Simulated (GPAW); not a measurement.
# YCu: relaxation of cell and atoms with PBEsol+D3(BJ)

YCu:

```xyz
2
Lattice="3.4581 0.0000 0.0000 0.0000 3.4581 0.0000 0.0000 0.0000 3.4581" Properties=species:S:1:pos:R:3 pbc="T T T"
Y     0.0000    0.0000    0.0000
Cu    1.7291    1.7291    1.7291
```

The cell comes from a database or a generator and needn't be the stable form of this composition.

| Quantity | Value |
| --- | --- |
| Program | GPAW 26.7.0 |
| Task | relaxation of cell and atoms |
| Functional | PBEsol |
| Dispersion | D3(BJ) |
| Potentials or basis | PAW data sets generated in the run's folder for this functional |
| Cutoff | 600 eV |
| Basis | pw |
| k mesh | 8 × 8 × 8 |
| Occupations | fermi-dirac, width 0.05 eV |
| Spin | no spin polarisation |
| Maxiter | 150 |
| Optimizer | BFGS |
| Fmax | 0.02 eV/Å |
| Max steps | 60 |
| Convergence | density=1e-05 forces=0.0001 |

| Quantity | Value |
| --- | --- |
| Relaxed volume | 19.13 Å³/atom |
| Relaxed cell | a = 3.370 Å, b = 3.370 Å, c = 3.370 Å, α = 90.00°, β = 90.00°, γ = 90.00° |
| Space group after relaxing (to 0.05 Å) | Pm-3m (No. 221) |
| Energy gained by relaxing | 29.1 meV/atom |
| Ionic steps | 4 |
| Pressure after relaxing | 0.0 GPa |
| Band gap on the k mesh | none (metal or under the smearing width) |
| Dispersion energy per atom | -0.478 eV |

The path:
| step | energy change (eV) | largest force (eV/Å) | pressure (GPa) | volume (Å³) |
| --- | --- | --- | --- | --- |
| 1 | 0.0000 | 0.0000 | -5.68 | 41.35 |
| 2 | -0.0207 | 0.0000 | -4.68 | 40.71 |
| 3 | -0.0579 | 0.0000 | 0.46 | 38.04 |
| 4 | -0.0582 | 0.0000 | -0.03 | 38.26 |

Final structure:
```
CELL_PARAMETERS angstrom
3.36973 0.00000 0.00000
0.00000 3.36973 0.00000
0.00000 0.00000 3.36973
ATOMIC_POSITIONS crystal
Y 0.00000 0.00000 0.00000
Cu 0.50000 0.50000 0.50000
```

Levels at points of the mesh, in eV from the Fermi level:
```csv
k point,band 8,band 9,band 10,band 11,band 12,band 13,band 14,band 15
"(0.00, 0.00, 0.00)",-3.17,-3.17,-3.17,0.36,0.36,5.07,5.07,5.07
"(0.50, 0.00, 0.00)",-3.22,-3.22,-3.09,-2.21,0.18,1.73,1.73,5.04
"(0.50, 0.50, 0.00)",-3.49,-2.86,-2.27,0.65,0.65,0.89,3.55,3.55
"(0.50, 0.50, 0.50)",-2.85,-2.85,-2.00,-2.00,-2.00,1.71,6.67,6.67
```

Run time: 65 s on 1 thread of Arm Neoverse V2, on a shared host, peak memory 0.24 GiB.

Caveat: with these Cu and Au data sets, volumes or pressures lay over 1.5 % or 2 GPa off other programs in two to four cells of ten; the real-space grid changes only in steps as the cell moves; pairwise dispersion overbinds metals, which lowers pressure and volume.
